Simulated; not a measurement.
# Two self-consistent states of TiCdO3, part 2 of 2

An SCF can end in more than one state. Here TiCdO3, a crystal from a database, its volume scaled a little, is run from each state found earlier: which lies lowest, and what else changes?

DFT, r2SCAN, plane waves, PAW.

## 4. Run from state B

The input, input.yaml:

```yaml
crystal:
  lattice:
    - [3.76885986, 3.76885986, 0.0]
    - [3.76885986, -3.76885986, 0.0]
    - [0.0, 0.0, 3.76885986]
  atoms:
    - { symbol: Cd, position: [0.0, 0.0, 0.0], spin: 0.0 }
    - { symbol: Cd, position: [0.5, 0.5, 0.0], spin: 0.0 }
    - { symbol: Ti, position: [0.0, 0.5, 0.5], spin: 1.0 }
    - { symbol: Ti, position: [0.5, 0.0, 0.5], spin: -1.0 }
    - { symbol: O, position: [0.0, 0.0, 0.5], spin: 0.0 }
    - { symbol: O, position: [0.5, 0.5, 0.5], spin: 0.0 }
    - { symbol: O, position: [0.25, 0.25, 0.0], spin: 0.0 }
    - { symbol: O, position: [0.75, 0.75, 0.0], spin: 0.0 }
    - { symbol: O, position: [0.25, 0.75, 0.0], spin: 0.0 }
    - { symbol: O, position: [0.75, 0.25, 0.0], spin: 0.0 }
kpoints:
  mp_grid: { grid: [4, 4, 6], shift: [0, 0, 0] }
magnetization:
  spin_polarized: true
scf:
  occupations: { method: fermi_dirac }
  lower_state_search: "off"
  max_iter: 200
hamiltonian:
  pseudopotentials: { kind: paw }
  xc: r2scan
basis:
  ecutwfc: 500
  fft_grid_basis: typed
output:
  forces: true
  stress: true
  eigenvalues: true
  bader: true
  populations: true
  elf: true
  write_potential: true
  volumetric_format: npy
  dos:
    e_range: [-12, 8]
    de: 0.05
    projected: { site_lists: { Cd: [Cd], O: [O], Ti: [Ti] } }
checkpoint:
  read: saved_state
```

The log of the run:

```text
Warning: RAYON_NUM_THREADS=2 ignored (pool sized by the plan → 2); use --threads N
Engine: dft, x86_64-unknown-linux-gnu
Pseudopotentials: kind: paw
Pseudopotential: Cd, paw, valence charge 20, recommended cutoff 500 eV (meta_gga), Cd.paw
Pseudopotential: Ti, paw, valence charge 12, recommended cutoff 500 eV (meta_gga), Ti.paw
Pseudopotential: O, paw, valence charge 6, recommended cutoff 500 eV (meta_gga), O.paw
Functional definition: r2SCAN
  parameter k0 = 0.174
  parameter k1 = 0.065
  parameter a1 = 4.9479
  exchange = r2scan_x(k0 = k0, k1 = k1, a1 = a1)
  correlation = r2scan_c
Crystal: 10 atoms, lattice volume = 107.068 Å³
Basis set: ecut = 500 eV, 2713 PW (Γ), exchange–correlation on 160×160×120 points (64 copies of the dense FFT grid, shifted against one another)
Bands: 62, of which v1, the nominal top of the filled ones, is band 50 counted from 1 (49 counted from 0)
Symmetry: 16 space group operations
Space group: P4/mmm (ITA 123), of the structure as read, at distance tolerance 4.7e-5 Å
Magnetic group: BNS 123.349 (UNI 1009), of the structure as read, at distance tolerance 4.7e-5 Å
k-points: 24 of 96
Non-local potential: Cd, projectors of the file, l = 0: 3, l = 1: 2, l = 2: 2, l = 3: 1
Non-local potential: Ti, projectors of the file, l = 0: 3, l = 1: 2, l = 2: 3, l = 3: 1
Non-local potential: O, projectors of the file, l = 0: 2, l = 1: 2, l = 2: 1
PAW form: soft (Blöchl's): semilocal exchange-correlation on the pseudo side does not see the compensation charge
PAW frozen core: Cd, regenerated for the run's functional (the file was generated under x = pbe(κ = 0.804, μ = 0.2195149727645171), c = pbe(β = 0.06672455060314922))
PAW frozen core: Ti, regenerated for the run's functional (the file was generated under x = pbe(κ = 0.804, μ = 0.2195149727645171), c = pbe(β = 0.06672455060314922))
PAW frozen core: O, regenerated for the run's functional (the file was generated under x = pbe(κ = 0.804, μ = 0.2195149727645171), c = pbe(β = 0.06672455060314922))
PAW one-centre angular grid: Cd, 590 points (default); XC on 160 Gauss nodes
PAW one-centre angular grid: Ti, 590 points (default); XC on 160 Gauss nodes
PAW one-centre angular grid: O, 302 points (default); XC on 160 Gauss nodes
Initial density: read from a saved state, or passed on in memory by an earlier SCF of this step, an earlier step, the calling program or the single point that the run made first
Starting moments: Σ|m| = 2 μB on 2 of 10 sites; this step starts from the density that it was given
Initial wavefunctions: pseudopotential atomic-orbital guess
Functional: x = r2scan, c = r2scan; τ floored in thin density (d = 2e-4 eV/Å³)
the translation (0.5, 0.5, 0) carries every atom to within crystal.symmetry.tolerance of an atom of its element with the starting moment reversed, but both spin channels are solved: the run starts from a saved state that isn't shown to keep it, or this solve from the single point that its walk made first
iter 1 solved again at ethr=2.43e-4 eV; its pass at ethr=3.10e-3 eV (dr2=2.43e-1 eV) is discarded
SCF iter   1: F=-24943.150003 eV  HF=-24943.140389 eV  |F-HF|=9.61e-3  |Δ(HF+E_count)|=         —  Δρ=8.94e-3 (↑8.94e-3 ↓8.94e-3)  dr2=2.47e-1  dr2_τ=7.40e-3  dr2_m=2.10e-2  M=-0.000 μB ∫|m|=2.878 μB  β_m=0.30  ethr=2.43e-4  ⟨swp⟩=1.0  Hψ=13521  notcnv=0
preconditioner: auto → Kerker (q_TF=auto, 2.697 Å⁻¹)  [metal: Δε(μ)=0.009 eV  Ē_g=10.710 eV  σ=0.100 eV  W_gap=0.02  n_scr=38 (ndim 8)  ℏωp=29.6 eV  f_vac=0.000  D(μ)=7.52/eV (n_scr^D=80)]
spin=Collinear: Kerker preconditioning applied to the charge; magnetization (m = ρ↑ − ρ↓) channel mixes plain (no charge-response kernel on spin).
SCF iter   2: F=-24943.340243 eV  HF=-24943.296131 eV  |F-HF|=4.41e-2  |Δ(HF+E_count)|=   1.56e-1  Δρ=4.40e-3 (↑4.40e-3 ↓4.40e-3)  dr2=1.91e-2  dr2_τ=4.54e-3  dr2_m=2.72e-3  M=0.000 μB ∫|m|=3.041 μB  β_m=1.00  ethr=2.43e-4  ⟨swp⟩=2.0  Hψ=3854  notcnv=0  κ⁻¹=1.0e0(r=1)
SCF iter   3: F=-24943.348594 eV  HF=-24943.334547 eV  |F-HF|=1.40e-2  |Δ(HF+E_count)|=   3.84e-2  Δρ=2.85e-3 (↑2.85e-3 ↓2.85e-3)  dr2=7.71e-3  dr2_τ=1.59e-3  dr2_m=9.96e-5  M=-0.000 μB ∫|m|=3.022 μB  β_m=0.30  ethr=1.91e-5  ⟨swp⟩=2.0  Hψ=5824  notcnv=0  κ⁻¹=1.6e-2(r=2)
SCF iter   4: F=-24943.351647 eV  HF=-24943.347909 eV  |F-HF|=3.74e-3  |Δ(HF+E_count)|=   1.34e-2  Δρ=1.28e-3 (↑1.28e-3 ↓1.28e-3)  dr2=1.75e-3  dr2_τ=2.98e-4  dr2_m=4.11e-5  M=0.000 μB ∫|m|=3.031 μB  β_m=1.00  ethr=7.71e-6  ⟨swp⟩=2.9  Hψ=5764  notcnv=0  κ⁻¹=1.1e-3(r=3)
SCF iter   5: F=-24943.352135 eV  HF=-24943.352225 eV  |F-HF|=9.05e-5  |Δ(HF+E_count)|=   4.32e-3  Δρ=4.12e-4 (↑4.12e-4 ↓4.12e-4)  dr2=4.19e-4  dr2_τ=1.80e-5  dr2_m=5.11e-5  M=-0.000 μB ∫|m|=3.045 μB  β_m=1.00  ethr=1.75e-6  ⟨swp⟩=2.0  Hψ=5260  notcnv=0  κ⁻¹=7.2e-5(r=4)
SCF iter   6: F=-24943.352236 eV  HF=-24943.352249 eV  |F-HF|=1.29e-5  |Δ(HF+E_count)|=   2.39e-5  Δρ=2.90e-4 (↑2.90e-4 ↓2.90e-4)  dr2=2.19e-4  dr2_τ=8.17e-6  dr2_m=5.83e-6  M=0.000 μB ∫|m|=3.046 μB  β_m=1.00  ethr=4.19e-7  ⟨swp⟩=2.0  Hψ=3266  notcnv=0  κ⁻¹=2.7e-5(r=5)
SCF iter   7: F=-24943.351740 eV  HF=-24943.352359 eV  |F-HF|=6.19e-4  |Δ(HF+E_count)|=   1.09e-4  Δρ=4.12e-4 (↑4.12e-4 ↓4.11e-4)  dr2=7.15e-4  dr2_τ=1.03e-5  dr2_m=5.37e-5  M=-0.000 μB ∫|m|=3.035 μB  β_m=0.30  ethr=2.19e-7  ⟨swp⟩=2.0  Hψ=5116  notcnv=0  κ⁻¹=1.3e-5(r=6)
SCF iter   8: F=-24943.352162 eV  HF=-24943.352322 eV  |F-HF|=1.60e-4  |Δ(HF+E_count)|=   3.65e-5  Δρ=2.07e-4 (↑2.07e-4 ↓2.07e-4)  dr2=1.98e-4  dr2_τ=1.66e-6  dr2_m=7.31e-6  M=0.000 μB ∫|m|=3.039 μB  β_m=1.00  ethr=2.19e-7  ⟨swp⟩=1.0  Hψ=3268  notcnv=0  κ⁻¹=2.7e-6(r=7)
SCF iter   9: F=-24943.352330 eV  HF=-24943.352322 eV  |F-HF|=7.76e-6  |Δ(HF+E_count)|=   2.95e-8  Δρ=1.14e-4 (↑1.12e-4 ↓1.14e-4)  dr2=3.98e-6  dr2_τ=1.31e-6  dr2_m=1.09e-5  M=-0.000 μB ∫|m|=3.043 μB  β_m=1.00  ethr=1.98e-7  ⟨swp⟩=1.0  Hψ=3168  notcnv=0  κ⁻¹=2.5e-7(r=8)
SCF iter  10: F=-24943.352327 eV  HF=-24943.352336 eV  |F-HF|=8.62e-6  |Δ(HF+E_count)|=   1.36e-5  Δρ=8.70e-5 (↑8.70e-5 ↓8.31e-5)  dr2=2.24e-5  dr2_τ=2.60e-7  dr2_m=2.46e-6  M=0.000 μB ∫|m|=3.045 μB  β_m=1.00  ethr=3.98e-9  ⟨swp⟩=2.0  Hψ=5054  notcnv=0  κ⁻¹=1.7e-5(r=8)
SCF iter  11: F=-24943.352335 eV  HF=-24943.352338 eV  |F-HF|=2.90e-6  |Δ(HF+E_count)|=   2.33e-6  Δρ=6.28e-5 (↑5.67e-5 ↓6.28e-5)  dr2=1.34e-5  dr2_τ=7.22e-8  dr2_m=6.27e-7  M=-0.000 μB ∫|m|=3.045 μB  β_m=0.30  ethr=3.98e-9  ⟨swp⟩=2.0  Hψ=4970  notcnv=0
Mixer restart at iter 11: flushing history
spin-set hold released at iteration 11 (site moments contracting): the magnetisation degrees of freedom join the quasi-Newton model from the next iteration; the mixer history was flushed
SCF iter  12: F=-24943.352344 eV  HF=-24943.352341 eV  |F-HF|=3.48e-6  |Δ(HF+E_count)|=   2.91e-6  Δρ=4.79e-5 (↑4.55e-5 ↓4.79e-5)  dr2=2.24e-6  dr2_τ=9.88e-8  dr2_m=9.38e-7  M=0.000 μB ∫|m|=3.044 μB  β_m=0.30  ethr=3.98e-9  ⟨swp⟩=2.0  Hψ=4640  notcnv=0  κ⁻¹=1.0e0(r=1)
SCF iter  13: F=-24943.352345 eV  HF=-24943.352343 eV  |F-HF|=2.03e-6  |Δ(HF+E_count)|=   1.97e-6  Δρ=4.42e-5 (↑4.42e-5 ↓4.37e-5)  dr2=2.18e-6  dr2_τ=3.46e-8  dr2_m=7.91e-7  M=-0.000 μB ∫|m|=3.044 μB  β_m=0.30  ethr=2.24e-9  ⟨swp⟩=1.8  Hψ=3016  notcnv=0  κ⁻¹=3.1e-2(r=2)
SCF iter  14: F=-24943.352346 eV  HF=-24943.352344 eV  |F-HF|=1.15e-6  |Δ(HF+E_count)|=   1.46e-6  Δρ=4.18e-5 (↑4.16e-5 ↓4.18e-5)  dr2=1.92e-6  dr2_τ=3.06e-8  dr2_m=7.34e-7  M=0.000 μB ∫|m|=3.045 μB  β_m=0.30  ethr=2.18e-9  ⟨swp⟩=2.0  Hψ=3024  notcnv=0  κ⁻¹=7.0e-3(r=3)
SCF iter  15: F=-24943.352347 eV  HF=-24943.352346 eV  |F-HF|=2.21e-7  |Δ(HF+E_count)|=   2.11e-6  Δρ=3.63e-5 (↑3.62e-5 ↓3.63e-5)  dr2=1.39e-6  dr2_τ=2.36e-8  dr2_m=6.31e-7  M=-0.000 μB ∫|m|=3.044 μB  β_m=0.30  ethr=1.92e-9  ⟨swp⟩=2.0  Hψ=5010  notcnv=0  κ⁻¹=2.6e-3(r=4)
SCF iter  16: F=-24943.352348 eV  HF=-24943.352347 eV  |F-HF|=2.11e-7  |Δ(HF+E_count)|=   9.94e-7  Δρ=2.27e-5 (↑2.27e-5 ↓2.27e-5)  dr2=7.69e-7  dr2_τ=1.00e-8  dr2_m=2.76e-7  M=0.000 μB ∫|m|=3.044 μB  β_m=0.30  ethr=1.39e-9  ⟨swp⟩=2.0  Hψ=5032  notcnv=0  κ⁻¹=1.6e-3(r=5)
SCF iter  17: F=-24943.352348 eV  HF=-24943.352348 eV  |F-HF|=2.27e-8  |Δ(HF+E_count)|=   5.26e-7  Δρ=6.18e-6 (↑6.18e-6 ↓6.16e-6)  dr2=1.94e-7  dr2_τ=1.50e-9  dr2_m=8.50e-9  M=-0.000 μB ∫|m|=3.044 μB  β_m=0.30  ethr=7.69e-10  ⟨swp⟩=2.0  Hψ=5032  notcnv=0  κ⁻¹=1.1e-4(r=6)
SCF iter  18: F=-24943.352348 eV  HF=-24943.352348 eV  |F-HF|=5.60e-8  |Δ(HF+E_count)|=   6.74e-8  Δρ=3.52e-6 (↑3.47e-6 ↓3.52e-6)  dr2=4.57e-8  dr2_τ=4.15e-10  dr2_m=5.53e-9  M=0.000 μB ∫|m|=3.044 μB  ethr=1.00e-10  ⟨swp⟩=7.9  Hψ=15698  notcnv=0
SCF 1 converged in 18 iterations: F = -24943.352348 eV  dr2 = 4.57e-8
this state was not tested for a lower state beside it, because the mixer in use, unlike msr1, does not test its closes by its own steps (another_mixer; see scf.mixing.algorithm and scf.lower_state_search)
SCF converged after 18 iterations
Magnetization: 0.0000 μB (50.0000 up, 50.0000 down)
Absolute magnetization: 3.0446 μB (∫|ρ↑−ρ↓|, with the PAW one-centre terms)
Spin contamination: 1.2096 ħ² per cell (⟨S²⟩ above its minimum at these occupations)
Per-site moments (μB) at R_I (Å): [(8.818103595046425e-9, 0.7773273461249999), (8.818103536238146e-9, 0.7773273461250001), (1.3118750263617938, 1.09930687529346), (-1.3118732819898729, 1.09930687529346), (2.495549298918772e-8, 0.7773273461250001), (2.495549329509764e-8, 0.7773273461250001), (3.802741431822132e-8, 0.7773273461250001), (3.802741432394031e-8, 0.7773273461249999), (3.80274143724303e-8, 0.777327346125), (3.802741439790785e-8, 0.777327346125)]
Free energy (F): -24943.352348 eV
Harris-Foulkes:  -24943.352348 eV  (|F-HF|=5.60e-8)
Internal energy: -24943.118382 eV  (E = F + TS)
E sigma→0 (E₀):  -24943.235365 eV
Entropy (-TS):   -0.233966 eV (-23.397 meV/atom)
Fermi energy:    13.478702 eV
--- Per-component energies (eV) ---
  E_band       = -1074.668300
  E_kinetic    = 2629.630755
  E_local      = -9829.312408  (includes V_loc(G=0)·N_el)
  E_nonlocal   = 385.043268
  E_hartree    = 4371.386946
  E_xc         = -970.230738
  E_vxc        = -1400.592695  (∫ρ·V_xc dr)
  E_paw        = -11283.044606  (= ΣΔE_a)
  E_vpaw       = -1695.417584  (= ΣTr[D̂ρ^β])
  E_aug_tail   = 0.005976  (compensation charges beyond the density's cutoff)
  E_vtau       = 93.201024  (kinetic-family band-sum trace: ∫τ·v_τ [+ j·A + Jᵃ·Aᵃ] dr)
  E_ewald      = -10244.769473
  E_core_change = -1.828101  (= ΣΔE_core)
  E_smearing   = -0.233966  (= −TS)
  E_closure    = 0.000000  (closes the sum)
  Σ components = -24943.352348   (vs F -24943.352348, Δ=0.00e0)
--- Forces (eV/Å), atoms counted from 1 ---
  atom   1  Cd     0.00000000     0.00000000     0.00000000
  atom   2  Cd     0.00000000     0.00000000     0.00000000
  atom   3  Ti     0.00000000     0.00000000     0.00000000
  atom   4  Ti     0.00000000    -0.00000000     0.00000000
  atom   5  O      0.00000000     0.00000000     0.00000000
  atom   6  O      0.00000000    -0.00000000     0.00000000
  atom   7  O      0.00000000     0.00000108     0.00000000
  atom   8  O      0.00000000    -0.00000108     0.00000000
  atom   9  O      0.00000108     0.00000000     0.00000000
  atom  10  O     -0.00000108    -0.00000000     0.00000000
  max |Σ_I F_I| component: 3.31e-24 eV/Å
--- Stress (GPa, compression-positive) ---
       43.271576      -0.000000       0.000000
       -0.000000      43.271576       0.000000
        0.000000       0.000000      41.356426
  P = ⅓ Tr σ = 42.6332 GPa (426.332 kbar)
--- Band table (eV; the first three rows and the last of 48) ---
  k-point 0 ↑: bands = ["-91.6789", "-91.6788", "-51.8982", "-51.8977", "-51.8648", "-51.8648", "-51.8631", "-51.8631", "-47.3353", "-45.7542", "-22.5625", "-22.5625", "-22.5258", "-20.9280", "-20.9280", "-20.8785", "-8.0002", "-7.1257", "-6.7183", "-6.6725", "-6.2017", "-6.2017", "1.9578", "2.9783", "3.2147", "4.0982", "4.0982", "4.7616", "4.7616", "4.7848", "7.1036", "7.1305", "7.1332", "7.1332", "7.1659", "8.4143", "9.2050", "9.2050", "9.3434", "10.0858", "10.3493", "10.3493", "10.3755", "10.5514", "10.5514", "10.7517", "10.7743", "10.7743", "11.4571", "12.7893", "12.9467", "14.3707", "14.6223", "14.6223", "15.1781", "15.7556", "15.7884", "15.8237", "15.8237", "15.9889", "16.1944", "21.1765"]
  k-point 1 ↑: bands = ["-91.6789", "-91.6788", "-51.8987", "-51.8982", "-51.8648", "-51.8648", "-51.8630", "-51.8630", "-47.3350", "-45.7539", "-22.5618", "-22.5618", "-22.5318", "-20.9271", "-20.9271", "-20.8849", "-7.8636", "-6.9343", "-6.6619", "-6.6557", "-6.1977", "-6.1977", "1.9600", "2.8522", "3.2525", "3.8795", "3.8795", "4.5711", "4.5711", "4.7902", "4.9062", "6.4294", "7.1704", "7.2816", "7.2816", "8.5018", "9.4630", "9.4691", "9.4691", "10.0056", "10.3777", "10.3777", "10.7269", "10.7269", "10.7715", "10.7715", "11.0909", "11.5442", "12.3326", "12.8895", "13.1913", "14.3524", "14.7969", "14.7969", "15.1486", "15.6331", "15.6331", "15.7911", "15.8529", "16.0401", "16.8612", "20.3474"]
  k-point 2 ↑: bands = ["-91.6789", "-91.6788", "-51.8997", "-51.8992", "-51.8647", "-51.8647", "-51.8629", "-51.8629", "-47.3344", "-45.7533", "-22.5603", "-22.5603", "-22.5438", "-20.9253", "-20.9253", "-20.8978", "-7.5905", "-6.6406", "-6.5030", "-6.4912", "-6.1895", "-6.1895", "1.9644", "2.3498", "3.0500", "3.3275", "3.5041", "3.5041", "4.2589", "4.2589", "4.8008", "4.8350", "7.1807", "7.4798", "7.4798", "8.4562", "9.4513", "9.7302", "9.7741", "9.7741", "10.4194", "10.4194", "10.8429", "10.8429", "11.3130", "11.3130", "11.6894", "12.0865", "13.0584", "13.4709", "14.2344", "14.7444", "14.7611", "14.7611", "15.1304", "15.6149", "15.6149", "15.7966", "16.0657", "16.1885", "18.3089", "19.2297"]
  k-point 23 ↓: bands = ["-91.6789", "-91.6789", "-51.8999", "-51.8999", "-51.8648", "-51.8648", "-51.8626", "-51.8626", "-47.3342", "-45.7530", "-22.5603", "-22.5603", "-22.5493", "-20.9253", "-20.9253", "-20.9037", "-7.0578", "-7.0578", "-6.2708", "-6.2708", "-6.2015", "-6.2011", "1.9267", "1.9267", "2.9681", "2.9681", "3.1867", "3.1911", "4.0896", "4.0927", "4.1194", "4.1194", "8.4847", "8.4854", "9.2531", "9.2531", "9.2550", "9.2740", "9.3016", "9.3329", "10.0986", "10.0986", "10.4902", "10.5245", "10.5615", "10.5615", "11.4134", "11.4917", "13.5124", "13.6504", "14.7506", "14.7506", "15.3255", "15.7539", "15.7539", "15.8396", "15.8396", "16.0443", "16.2976", "16.5674", "20.7225", "21.5675"]
--- Löwdin populations: 10 sites ---
  site symbol       q [e]    m [muB]
     0     Cd     18.0391     0.0000
     1     Cd     18.0391     0.0000
     2     Ti     10.6831     1.4829
     3     Ti     10.6830    -1.4829
     4      O      6.9941     0.0000
     5      O      6.9941     0.0000
     6      O      7.0045     0.0000
     7      O      7.0045     0.0000
     8      O      7.0045     0.0000
     9      O      7.0045     0.0000
  spilling = 0.005495 (of n_electrons = 100.000000)
--- Bader charges: 10 sites ---
  site symbol  charge [e]  shift [e]    m [muB]
     0     Cd      1.6956     0.0173     0.0000
     1     Cd      1.6956     0.0173     0.0000
     2     Ti      1.8270     0.0021     1.4105
     3     Ti      1.8270     0.0021    -1.4105
     4      O     -1.1667     0.0065     0.0000
     5      O     -1.1667     0.0065     0.0000
     6      O     -1.1779     0.0065     0.0000
     7      O     -1.1779     0.0065     0.0000
     8      O     -1.1779     0.0065     0.0000
     9      O     -1.1779     0.0065     0.0000
  estimated error of the sums over rays = 3.8e-4 e
```

It took 67 s on 2 threads of an x86-64 CPU, shared host; peak memory 0.87 GiB.

## 5. State B: levels and charges

Counts of states in windows (eV from the Fermi level; tetrahedra), total and projected:

| from | to | total | up | down | Cd d | O p | Ti d |
| --- | --- | --- | --- | --- | --- | --- | --- |
| -8.0 | -7.0 | 1.27 | 0.63 | 0.63 | 0.40 | 0.69 | 0.01 |
| -7.0 | -6.0 | 2.43 | 1.21 | 1.21 | 0.25 | 1.90 | 0.05 |
| -6.0 | -5.0 | 1.42 | 0.71 | 0.71 | 0.14 | 1.12 | 0.05 |
| -5.0 | -4.0 | 6.57 | 3.28 | 3.28 | 0.85 | 4.73 | 0.33 |
| -4.0 | -3.0 | 9.32 | 4.67 | 4.67 | 1.21 | 6.96 | 0.73 |
| -3.0 | -2.0 | 8.77 | 4.39 | 4.39 | 0.53 | 7.52 | 0.59 |
| -2.0 | -1.0 | 2.29 | 1.14 | 1.14 | 0.33 | 1.73 | 0.13 |
| -1.0 | 0.0 | 4.23 | 2.12 | 2.12 | 0.41 | 1.31 | 2.35 |
| 0.0 | 1.0 | 2.83 | 1.42 | 1.42 | 0.33 | 0.99 | 1.41 |
| 1.0 | 2.0 | 7.93 | 3.97 | 3.97 | 0.43 | 1.53 | 5.79 |
| 2.0 | 3.0 | 9.32 | 4.67 | 4.67 | 0.10 | 1.01 | 8.10 |
| 3.0 | 4.0 | 0.23 | 0.12 | 0.12 | 0.00 | 0.02 | 0.08 |
| 4.0 | 5.0 | 0.43 | 0.21 | 0.21 | 0.00 | 0.06 | 0.01 |

Gathered by element (positive charge: electrons given up): Löwdin charges also hold the electrons that the projection spills.

| element | atoms | Bader charge (e) | Bader volume (Å³) | Löwdin charge (e) | Bader moment, size (μB) |
| --- | --- | --- | --- | --- | --- |
| Cd | 2 | +1.70 | 8.5 | +1.96 | 0.00 |
| Ti | 2 | +1.83 | 11.5 | +1.32 | 1.41 |
| O | 6 | -1.18 to -1.17 | 11.1 to 11.2 | -1.00 to -0.99 | 0.00 |

The Löwdin projection spills 0.5 % of the electrons and depends on the orbitals chosen; where it disagrees with Bader's partition, neither is an observable.

The main site moments: Ti3 up, Ti4 down.

## 6. Comparison

The summary covers parts 1 to 2.

| state | free energy (meV/atom) | largest site moment (μB) | size of the net moment (μB/cell) | gap (eV) | pressure (GPa) | largest force (eV/Å) | SCF cycles |
| --- | --- | --- | --- | --- | --- | --- | --- |
| A | 0.0 | 1.34 | 2.89 | metal | 42.9 | 0.00 | 12 |
| B | 4.1 | 1.31 | 0.00 | metal | 42.6 | 0.00 | 18 |

What this shows: State A wins by 4.1 meV per atom over B. Every run converged, so convergence alone does not show that a state is the lowest.

Limits of this run: atoms or cell far from equilibrium.
